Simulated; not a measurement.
# TiGeSb: biaxial strain in the a-b plane

One table from this session's results is given with a row withheld; the runs are named, their logs left out.

Method: DFT PBEsol, scalar-relativistic, plane waves, PAW.

2 further runs of the same task are left out: 2 set aside as unsound or not needed.

### The system as given

The structure is tetragonal, space group P4/nmm (No. 129). Conventional cell: a = 3.674 Å, b = 3.674 Å, c = 8.146 Å, α = 90.00°, β = 90.00°, γ = 90.00°. Ti (site symmetry 4mm) is surrounded by 4 Ge at 2.73 Å and 5 Sb at 2.83 to 3.00 Å. Around Ge (site symmetry -4m2) lie 4 Ge at 2.60 Å and 4 Ti at 2.73 Å. Around Sb (site symmetry 4mm) lie 5 Ti at 2.83 to 3.00 Å and 4 Sb at 3.21 Å.

As a file:

```
Ti Ge Sb
1.0
     3.67434    0.00000    0.00000
     0.00000    3.67434    0.00000
     0.00000    0.00000    8.14575
Ti Ge Sb
2 2 2
Direct
  0.50000 0.00000 0.24761
  0.00000 0.50000 0.75239
  0.00000 0.00000 0.00000
  0.50000 0.50000 0.00000
  0.50000 0.00000 0.61620
  0.00000 0.50000 0.38380
```

This cell was relaxed beforehand with the same method: volume 18.33 Å³/atom, gap on the mesh none (metal).

The unstrained cell was computed beforehand with the same settings: E(σ→0) = -26274.0624 eV for 6 atoms, gap none (metal).

Set-up of the first run:

input.yaml reads:

```yaml
crystal:
  lattice:
    - [3.6008515916, 0.0, 0.0]
    - [0.0, 3.6008515916, 0.0]
    - [0.0, 0.0, 8.2434969539]
  atoms:
    - { symbol: Ti, position: [0.5, 0.0, 0.2476095387] }
    - { symbol: Ti, position: [0.0, 0.5, 0.7523904613] }
    - { symbol: Ge, position: [0.0, 0.0, 0.0] }
    - { symbol: Ge, position: [0.5, 0.5, 0.0] }
    - { symbol: Sb, position: [0.5, 0.0, 0.6161977768] }
    - { symbol: Sb, position: [0.0, 0.5, 0.3838022232] }
basis:
  ecutwfc: 420
kpoints:
  mp_grid: { grid: [10, 10, 6] }
hamiltonian:
  xc: pbesol
scf:
  occupations: { method: gaussian, width: 0.1 }
output:
  forces: true
  stress: true
  eigenvalues: true
relax:
  adjacent_minimum: "off"
  f_tol: 0.008
  max_steps: 40
  cell: { stress_tol: 0.015, fix: [a, b, gamma] }
```

On the command line:

```bash
> dft run input.yaml --threads 1 --pin off --max-ram 2560MiB --backend cpu --events-out ev --progress --plain --runs-dir out
```

Steps of the session up to this table: The cell strained by -2.0 %; At +2.0 %; The cell strained by -4.0 %; At +4.0 %; Strain -6.0 %; At +6.0 %.

One table of the session follows, with a row left open; its other results are not shown here.

Lengths are those of the vectors of the cell that was run; stresses in GPa:

```
strain (%)  ΔE (meV/atom)  a (Å)  b (Å)  c (Å)
      -6.0          124.9  3.454  3.454  8.439
      -4.0              ?      ?      ?      ?
      -2.0           12.6  3.601  3.601  8.226
      +0.0            0.0  3.674  3.674  8.146
      +2.0           11.1  3.748  3.748  8.072
      +4.0           41.8  3.821  3.821  8.000
      +6.0           88.1  3.895  3.895  7.922
```

Q: Estimate the row for strain (%) = -4.0 from the others.

Worked estimate for «ΔE (meV/atom)». A straight line through the neighbours (-6.0, 124.9) and (-2.0, 12.6) gives 124.9 + (12.6 − 124.9) × (-4.0 + 6.0) / (-2.0 + 6.0) = 68.8; a parabola fitted to 3 rows on both sides gives 54.2.

**Answer.** ΔE (meV/atom): 52.8; a (Å): 3.527; b (Å): 3.527; c (Å): 8.317. In «ΔE (meV/atom)» the line misses by +16.0 and the parabola by +1.4.

ΔE is over the unstrained cell. Stress in GPa, positive in compression, on the Cartesian axes of the input. 

Wall time of the runs with 6 atoms in the input: PBEsol single point, 31 s; PBEsol cell relaxation (7 runs), 2.5 to 3.5 min each. They ran on one thread of Arm Neoverse V1 or Arm Neoverse V2. The times give a sense of scale, and aren't a controlled comparison. The hosts were shared, and the program was a development build.
